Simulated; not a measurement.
Space group Fm-3m (No. 225). a = 5.526 Å, b = 5.526 Å, c = 5.526 Å, α = 90.00°, β = 90.00°, γ = 90.00°
| atom | site | symmetry | x | y | z |
| --- | --- | --- | --- | --- | --- |
| Y | 4b | m-3m | 0.5000 | 0.0000 | 0.0000 |
| S | 4a | m-3m | 0.0000 | 0.0000 | 0.0000 |

Equation of state of this YS structure (not necessarily the ground state), with shape and atoms relaxed at each volume where symmetry leaves them free. It has no gap at any of these volumes. All numbers below come from an electronic-structure code, DFT r2SCAN, scalar-relativistic, plane waves, PAW.

Cutoff 500 eV; k points 14×14×14 on the computed 2-atom cell (Γ-centred); Gaussian smearing, width 0.10 eV; no spin polarisation.

| V (Å³/atom) | E − E(largest V) (meV/atom) | P (GPa) |
| --- | --- | --- |
| 18.564 | 62.58 | 16.73 |
| 19.197 | 7.14 | 11.49 |
| 19.830 | -29.18 | 7.03 |
| 20.463 | -49.22 | 3.23 |
| 21.095 | -55.40 | 0.00 |
| 21.728 | -49.76 | -2.76 |
| 22.361 | -34.06 | -5.11 |
| 23.205 | 0.00 | -7.71 |

Task: Fit a third-order Birch–Murnaghan equation to E(V).

Result: V0 = 21.09 Å³/atom, B0 = 99 GPa, B0' = 4.3.

Spin polarisation was left out, and a magnetic state may lie lower.

Wall-clock times with 2 atoms in the input, where recorded: r2SCAN single point (7 runs), 6.2 to 8 s each on one thread of Arm Neoverse V2; r2SCAN cell relaxation, 38 s on one thread of Arm Neoverse V1. This isn't a like-for-like benchmark. The hosts were shared, and the program was a development build.
